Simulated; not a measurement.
Crystal: TaRu.

```xyz
2
Lattice="3.0530 0.0000 0.0000 0.0000 3.0530 0.0000 0.0000 0.0000 3.3890" Properties=species:S:1:pos:R:3 pbc="T T T"
Ta    1.5265    1.5265    1.6945
Ru    0.0000    0.0000    0.0000
```

Program: an electronic-structure code. Alike in all runs: potentials or basis built-in PAW; no spin polarisation; cell as given; k mesh 9 × 9 × 8.

Order these runs on this cell by their pressure, lowest first.
A. level PBEsol; cutoff (eV) 420; smearing fermi-dirac 0.05 eV; points for each segment of the path 14
B. level LDA; cutoff (eV) 420; smearing gaussian 0.05 eV
C. level r2SCAN; cutoff (eV) 500; smearing fermi-dirac 0.05 eV

B (-10.5 GPa), A (-5.1 GPa), C (-1.2 GPa).

Caveats: the PAW data sets come from PBE, with cores solved anew for the run's functional, which leaves a small shift of forces and pressure.

Not every run made on this cell is shown here.

Run times: 3 timed runs behind this (inputs of 2 atoms) took 2.2 to 5.4 s of wall time each, on 1 to 2 threads of AMD EPYC 7R13 (Zen 3) or Intel Xeon at 2.3 GHz. The hosts were shared, so the times are rough. The program was a development build.
